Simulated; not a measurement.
TbAg2: single point with PBE

Crystal: TbAg2.

```
CELL_PARAMETERS angstrom
-1.85450 1.85450 4.62550
1.85450 -1.85450 4.62550
1.85450 1.85450 -4.62550
ATOMIC_POSITIONS crystal
Tb 0.99787 0.99587 0.99585
Ag 0.66358 0.67332 0.97955
Ag 0.33303 0.33137 0.01554
```

The cell isn't the ideal one: atoms moved at random, drawn with an rms of 0.05 Å.

```yaml
Program: an electronic-structure code
Task: single point
Functional: PBE
Potentials_or_basis: built-in PAW
Cutoff: "420 eV (not typed: the program's choice for these potentials)"
k_mesh: 10 × 10 × 10
Occupations: fermi-dirac, width 0.05 eV
Spin: collinear spin, ferromagnetic start
Starting_moments: "[6.0, 0.0, 0.0] μB"
```

* Pressure: 3.9 GPa
* Band gap on the k mesh: none (metal or under the smearing width)
* Net moment: 5.91 μB per cell
* Absolute moment: 5.94 μB per cell
* Site moments: Tb +5.82; Ag -0.00 μB

Stress tensor (GPa, compression positive):
```
3.24 0.14 0.17
0.14 3.17 0.36
0.17 0.36 5.23
```

Levels at points of the mesh, in eV from the Fermi level:
Spin up:
```csv
k point,band 28,band 29,band 30,band 31,band 32,band 33,band 34,band 35
"(0.00, 0.00, 0.00)",-4.05,-3.69,-3.17,-1.01,0.66,1.78,1.85,2.43
"(0.00, 0.00, -0.50)",-4.06,-3.22,-2.15,-1.40,-0.07,1.59,2.05,2.34
"(0.00, -0.50, 0.00)",-3.81,-3.19,-3.09,-2.04,0.32,1.14,1.70,2.42
"(0.00, -0.50, -0.50)",-3.76,-3.20,-3.10,-2.03,0.38,1.12,1.56,2.35
"(-0.50, 0.00, 0.00)",-3.82,-3.19,-3.09,-2.04,0.31,1.16,1.73,2.44
"(-0.50, 0.00, -0.50)",-3.79,-3.21,-3.10,-2.03,0.37,1.13,1.58,2.37
"(-0.50, -0.50, 0.00)",-4.06,-3.23,-2.15,-1.36,-0.07,1.58,1.96,2.33
"(-0.50, -0.50, -0.50)",-3.99,-3.95,-3.50,-3.20,0.75,3.10,3.51,3.62
```
Spin down:
```tsv
k point	band 21	band 22	band 23	band 24	band 25	band 26	band 27	band 28	band 29	band 30
(0.00, 0.00, 0.00)	-4.58	-4.49	-3.88	-0.70	-0.24	0.11	0.21	0.26	0.54	0.64
(0.00, 0.00, -0.50)	-4.26	-4.21	-1.94	-1.12	-0.28	-0.13	-0.01	0.15	0.38	0.68
(0.00, -0.50, 0.00)	-4.20	-3.97	-2.95	-1.97	-0.22	0.10	0.18	0.22	0.62	0.68
(0.00, -0.50, -0.50)	-4.26	-3.89	-2.96	-1.95	-0.21	0.14	0.21	0.21	0.52	0.65
(-0.50, 0.00, 0.00)	-4.18	-3.98	-2.94	-1.98	-0.21	0.11	0.18	0.21	0.61	0.68
(-0.50, 0.00, -0.50)	-4.24	-3.91	-2.96	-1.95	-0.21	0.14	0.19	0.21	0.53	0.66
(-0.50, -0.50, 0.00)	-4.25	-4.22	-1.94	-1.13	-0.28	-0.13	0.01	0.19	0.28	0.63
(-0.50, -0.50, -0.50)	-4.29	-4.13	-3.94	-3.44	-0.25	0.16	0.16	0.26	0.62	0.63
```

Run time: 7.6 min on 2 threads of Intel(R) Xeon(R) Processor @ 2.70GHz, on a shared host, peak memory 1.8 GiB.

Caveat: the magnetic or orbital state may not be the lowest; spin-orbit coupling is left out, which moves the levels of the heavy elements; without U or exact exchange the f levels are misplaced, which can close gaps and shift moments and volumes. The state reached can hang on the start; a lower one may exist.
